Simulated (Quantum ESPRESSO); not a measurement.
# TiS2 under changes of volume

One of the cells (19.139 Å³/atom); the others are scaled copies at fixed shape and fractional positions:

```
CELL_PARAMETERS angstrom
3.41200 0.00000 0.00000
-1.70600 2.95488 0.00000
0.00000 0.00000 5.69500
ATOMIC_POSITIONS crystal
Ti 0.00000 0.00000 0.00000
S 0.66667 0.33333 0.75000
S 0.33333 0.66667 0.25000
```

* Program: Quantum ESPRESSO 7.5
* Functional: PBE
* Potentials or basis: GBRV 1.5 PBE
* Cutoff: 612 eV
* Density cutoff: 4898 eV
* k mesh: 9 × 9 × 5
* Occupations: fermi-dirac, width 0.05 eV
* Spin: no spin polarisation

```csv
volume (Å³/atom),energy over the lowest point (meV/atom),pressure (GPa),largest force (eV/Å)
17.991,25.69,7.1,0.601
18.374,?,?,?
18.756,3.26,2.4,0.092
19.139,0.00,0.3,0.135
19.522,1.38,-1.5,0.347
19.905,6.95,-3.2,0.543
20.287,16.32,-4.7,0.725
```

What does the run at 18.374 Å³/atom give?

Energy over the lowest point 11.64 meV/atom; pressure 4.6 GPa; largest force 0.337 eV/Å.

Worked out: A Birch-Murnaghan fit of order 3 (a polynomial in V^(-2/3)) to the other rows has its minimum at 19.21 Å³/atom with B0 = V·E''(V) = 96 GPa and B' = 4.0 at fixed shape and positions, which overstates the stiffness. It gives 11.63 meV/atom at 18.374 Å³/atom, against the run's 11.64, and -dE/dV = 4.7 GPa, against 4.6.

Energies are extrapolated to zero smearing.

Run times: 7 timed runs behind this (PBE single point; inputs of 3 atoms) needed 36 to 41 s of wall time each (median 38 s), on one thread of AMD EPYC 7B13 (Zen 3). Launch command: `OMP_NUM_THREADS=1 pw.x -in pw.in > pw.out`. The hosts were shared, so the times are rough.
